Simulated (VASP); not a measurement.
# Settings for CsPbBr₃: band structure

CsPbBr₃, Pm-3m (no. 221), 5 atoms in the cell. RPBE; PAW potentials Pb_d, Cs_sv, Br (PBE set). VASP 6.6.1.

Wanted: band energies at the path's corners within 0.02 eV; smallest gap over path and mesh within 0.01 eV.

Route: KPOINTS_OPT.

Band energies at the path's corners: the two highest filled and two next bands alone, counted from the valence top.

POSCAR:
```
CsPbBr3
1.0
    5.8700000000      0.0000000000      0.0000000000
    0.0000000000      5.8700000000      0.0000000000
    0.0000000000      0.0000000000      5.8700000000
Pb Cs Br
1 1 3
Direct
    0.5000000000      0.5000000000      0.5000000000
    0.0000000000      0.0000000000      0.0000000000
    0.5000000000      0.5000000000      0.0000000000
    0.5000000000      0.0000000000      0.5000000000
    0.0000000000      0.5000000000      0.5000000000
```

The series start from Plane-wave cutoff (eV): 280; k-point mesh: 3 × 3 × 3; Electronic threshold (eV): 1e-6; Precision mode (PREC): Accurate; Bands in all (NBANDS): 37; Aspherical gradient terms in the spheres (LASPH): yes. Each series keeps the choices made before it, and each single choice may use up half of a tolerance.

## Plane-wave cutoff (eV)

| Plane-wave cutoff (eV) | Band energies at the path's corners, largest deviation (eV) | Smallest gap over path and mesh (eV) | Time (s) |
|---|---|---|---|
| 190 | 0.021 | 1.664 | 44 |
| 240 | 0.005 | 1.647 | 57 |
| 280 | 0.003 | 1.647 | 63 |
| 310 | 0.003 | 1.647 | 95 |
| 380 | 0.001 | 1.647 | 124 |
| 480 (reference) | 0.000 | 1.648 | 164 |

## k-point mesh

| k-point mesh | Band energies at the path's corners, largest deviation (eV) | Smallest gap over path and mesh (eV) | Time (s) |
|---|---|---|---|
| 2 × 2 × 2 | 0.074 | 1.581 | 62 |
| 3 × 3 × 3 | 0.014 | 1.647 | 57 |
| 4 × 4 × 4 | 0.009 | 1.629 | 68 |
| 5 × 5 × 5 (reference) | 0.000 | 1.636 | 63 |

## Electronic threshold (eV)

| Electronic threshold (eV) | Band energies at the path's corners, largest deviation (eV) | Smallest gap over path and mesh (eV) | Time (s) |
|---|---|---|---|
| 0.001 | 0.001 | 1.637 | 28 |
| 0.0001 | 0.001 | 1.637 | 31 |
| 1e-5 | 0.000 | 1.636 | 32 |
| 1e-6 | 0.000 | 1.636 | 35 |
| 1e-7 (reference) | 0.000 | 1.636 | 41 |

## Precision mode (PREC)

| Precision mode (PREC) | Band energies at the path's corners, largest deviation (eV) | Smallest gap over path and mesh (eV) | Time (s) |
|---|---|---|---|
| SingleN | 0.021 | 1.634 | 20 |
| Normal | 0.001 | 1.636 | 21 |
| Accurate (reference) | 0.000 | 1.637 | 28 |

## Bands in all (NBANDS)

| Bands in all (NBANDS) | Band energies at the path's corners, largest deviation (eV) | Smallest gap over path and mesh (eV) | Time (s) |
|---|---|---|---|
| 24 | 0.001 | 1.637 | 15 |
| 25 | 0.002 | 1.636 | 14 |
| 26 | 0.001 | 1.637 | 15 |
| 28 | 0.007 | 1.629 | 15 |
| 37 | 0.000 | 1.636 | 21 |
| 47 (reference) | 0.000 | 1.636 | 25 |

## Aspherical gradient terms in the spheres (LASPH)

| Aspherical gradient terms in the spheres (LASPH) | Band energies at the path's corners, largest deviation (eV) | Smallest gap over path and mesh (eV) | Time (s) |
|---|---|---|---|
| yes | 0.000 | 1.636 | 21 |
| no | 0.007 | 1.641 | 18 |

## Question

The rows run from the loosest to the tightest (no order: aspherical gradient terms in the spheres). For each series: choose the loosest value from which every tighter one stays within half of the tolerance; where there is no order, keep the first row unless others stay within half of the tolerance and take at least 30 % less time, and then take the fastest.

## Answer

- Plane-wave cutoff (eV): 240
- k-point mesh: 5 × 5 × 5, the tightest run, since the next looser one is off by more than half of the tolerance (convergence isn't shown beyond it)
- Electronic threshold (eV): 0.001
- Precision mode (PREC): Normal
- Bands in all (NBANDS): 37
- Aspherical gradient terms in the spheres (LASPH): yes

- Bands in all (NBANDS): all of these runs have EDIFF = 0.001, as chosen above, so part of the differences may be unfinished self-consistency or another electronic state.

Also changed on the way: k points a path segment: from 12 to 5.

## All choices together

| Input | Band energies at the path's corners, largest deviation (eV) | Smallest gap over path and mesh (eV) | Time (s) |
|---|---|---|---|
| the program's defaults (naive) | 0.017 | 1.652 | 26 |
| chosen settings | 0.005 | 1.636 | 21 |
| reference settings throughout | 0.000 | 1.637 | 596 |

The chosen settings stay within the tolerance of the reference run, but the reference itself isn't shown to be converged in: k-point mesh.

The naive input against the chosen one: 12 points a path segment instead of 5; 3 × 3 × 3 k points instead of 5 × 5 × 5; ISMEAR left to the program instead of 0; SIGMA left to the program instead of 0.03; PREC left to the program instead of Normal; LASPH left to the program instead of yes; LREAL left to the program instead of no; ALGO left to the program instead of Normal; EDIFF left to the program instead of 0.001.

## The input

INCAR:
```
SYSTEM = CsPbBr3
  GGA = RP
  ISMEAR = 0
  SIGMA = 0.03
  LWAVE = .False.
  LCHARG = .False.
  NBANDS = 37
  PREC = Normal
  LASPH = .True.
  LREAL = .False.
  ALGO = Normal
  EDIFF = 0.001
  NELM = 120
  GGA_COMPAT = .False.
  ENCUT = 240
  EFERMI = MIDGAP
```

KPOINTS:
```
Automatic mesh
0
Gamma
  5 5 5
  0 0 0
```

KPOINTS_OPT:
```
path GXMGRX,MR
5
line-mode
reciprocal
 0.0000000000  0.0000000000  0.0000000000  G
 0.0000000000  0.5000000000  0.0000000000  X

 0.0000000000  0.5000000000  0.0000000000  X
 0.5000000000  0.5000000000  0.0000000000  M

 0.5000000000  0.5000000000  0.0000000000  M
 0.0000000000  0.0000000000  0.0000000000  G

 0.0000000000  0.0000000000  0.0000000000  G
 0.5000000000  0.5000000000  0.5000000000  R

 0.5000000000  0.5000000000  0.5000000000  R
 0.0000000000  0.5000000000  0.0000000000  X

 0.5000000000  0.5000000000  0.0000000000  M
 0.5000000000  0.5000000000  0.5000000000  R
```

Commands:
```
cat potpaw_PBE.64/Pb_d/POTCAR potpaw_PBE.64/Cs_sv/POTCAR potpaw_PBE.64/Br/POTCAR > POTCAR
mpirun -np 1 vasp_std > vasp.out
```

Limits: RPBE gaps are mostly well below measured ones; spin-orbit coupling is off, though it shifts bands of the heavy elements by a tenth of an eV to more than one; 5 points a segment give these numbers, but are too few to draw the bands.

The chosen input took VASP 6.6.1 21 s on 1 core (AMD EPYC 9R45 (Zen 5)), a shared host.
